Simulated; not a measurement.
W: the effect of functional

W:

```
W
1.0
    -1.58234    1.58234    1.58234
     1.58234   -1.58234    1.58234
     1.58234    1.58234   -1.58234
W
1
Direct
  0.00000 0.00000 0.00000
```

Alike in all runs:

```yaml
Program: an electronic-structure code
Task: band structure
Potentials_or_basis: all-electron LAPW, scalar-relativistic
Cutoff: 286 eV (chosen from the basis error)
Basis_error_allowed: 0.001 eV/atom
k_mesh: 12 × 12 × 12
Occupations: fermi-dirac, width 0.05 eV
Spin: no spin polarisation
```

```csv
functional,pressure (GPa)
PBEsol,?
LDA,-8.9
r2SCAN,1.6
PBE,5.9
```

Problem. What does the run with functional PBEsol give?

Solution. Pressure -2.9 GPa.

Timing: 4 timed runs behind this took 14 to 17 s of wall time each, on one thread of AMD EPYC 7R43 (Zen 3). The hosts were shared, so the times are rough. The program was a development build.
